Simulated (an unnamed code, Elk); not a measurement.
Density of states of YSb

```yaml
crystal:
  lattice:
    - [0.00000, 3.10579, 3.10579]
    - [3.10579, 0.00000, 3.10579]
    - [3.10579, 3.10579, 0.00000]
  atoms:
    - { symbol: Y, position: [0.50000, 0.50000, 0.50000] }
    - { symbol: Sb, position: [0.00000, 0.00000, 0.00000] }
```

The cell is the one relaxed in the Materials Project (mp-215), not relaxed further here; entries there can be hypothetical.

No spin–orbit coupling, which matters for the heavy atoms here.

Method: Elk 11.2.3 with local patches, DFT, PBE, all-electron APW+lo, Dirac cores, scalar-relativistic bands.

Numerical set-up: a Γ-centred 9×9×9 k mesh, Fermi–Dirac smearing of 0.0544 eV, R·Kmax = 8 on the mean sphere radius, lmax = 10, no spin polarisation; the unnamed code's LAPW agrees with Elk's plain run of this crystal in finding no gap (where the two part, Elk's levels and gaps are left out).

States per eV and cell, averaged over 0.6 eV, from -9.6 to 5.9 eV, with energies (bin centres) from the Fermi level; empty bins are left out. The partial columns, the largest 4 alone, are parts inside the muffin-tin spheres by angular momentum, or the part between the spheres (interstitial), summed over atoms of an element.

```json
{"E (eV)": "-9.4", "total": "0.45", "interstitial": "0.17", "Y d": "0.00", "Sb p": "0.00", "Sb s": "0.27"}
{"E (eV)": "-8.8", "total": "2.11", "interstitial": "0.66", "Y d": "0.03", "Sb p": "0.00", "Sb s": "1.36"}
{"E (eV)": "-8.2", "total": "0.85", "interstitial": "0.25", "Y d": "0.02", "Sb p": "0.00", "Sb s": "0.56"}
{"E (eV)": "-4.2", "total": "0.11", "interstitial": "0.07", "Y d": "0.01", "Sb p": "0.03", "Sb s": "0.00"}
{"E (eV)": "-3.6", "total": "0.98", "interstitial": "0.58", "Y d": "0.05", "Sb p": "0.27", "Sb s": "0.01"}
{"E (eV)": "-3.0", "total": "1.75", "interstitial": "1.01", "Y d": "0.09", "Sb p": "0.50", "Sb s": "0.03"}
{"E (eV)": "-2.4", "total": "1.11", "interstitial": "0.61", "Y d": "0.09", "Sb p": "0.33", "Sb s": "0.01"}
{"E (eV)": "-1.9", "total": "2.96", "interstitial": "1.47", "Y d": "0.42", "Sb p": "0.97", "Sb s": "0.01"}
{"E (eV)": "-1.3", "total": "2.55", "interstitial": "1.20", "Y d": "0.38", "Sb p": "0.89", "Sb s": "0.00"}
{"E (eV)": "-0.7", "total": "0.74", "interstitial": "0.34", "Y d": "0.11", "Sb p": "0.27", "Sb s": "0.00"}
{"E (eV)": "-0.1", "total": "0.23", "interstitial": "0.11", "Y d": "0.05", "Sb p": "0.06", "Sb s": "0.00"}
{"E (eV)": "0.5", "total": "0.38", "interstitial": "0.20", "Y d": "0.12", "Sb p": "0.04", "Sb s": "0.00"}
{"E (eV)": "1.0", "total": "0.89", "interstitial": "0.44", "Y d": "0.34", "Sb p": "0.06", "Sb s": "0.00"}
{"E (eV)": "1.6", "total": "1.58", "interstitial": "0.72", "Y d": "0.69", "Sb p": "0.08", "Sb s": "0.01"}
{"E (eV)": "2.2", "total": "2.15", "interstitial": "0.86", "Y d": "1.07", "Sb p": "0.08", "Sb s": "0.02"}
{"E (eV)": "2.8", "total": "4.24", "interstitial": "1.51", "Y d": "2.31", "Sb p": "0.12", "Sb s": "0.04"}
{"E (eV)": "3.3", "total": "2.90", "interstitial": "0.94", "Y d": "1.61", "Sb p": "0.15", "Sb s": "0.03"}
{"E (eV)": "3.9", "total": "2.48", "interstitial": "0.85", "Y d": "1.21", "Sb p": "0.16", "Sb s": "0.07"}
{"E (eV)": "4.5", "total": "1.98", "interstitial": "0.82", "Y d": "0.74", "Sb p": "0.11", "Sb s": "0.11"}
{"E (eV)": "5.1", "total": "1.14", "interstitial": "0.52", "Y d": "0.33", "Sb p": "0.07", "Sb s": "0.08"}
{"E (eV)": "5.7", "total": "1.46", "interstitial": "0.76", "Y d": "0.27", "Sb p": "0.11", "Sb s": "0.07"}
```

(1) Which of the resolved shells contributes most within 0.3 eV of the Fermi level?

Results:

(1) Y d, with 25 % of all states there; Sb p follows with 19 %.

Wall times with 2 atoms in the input: unnamed code, 23 s, on one thread (processor not recorded). The unnamed code was a development build.
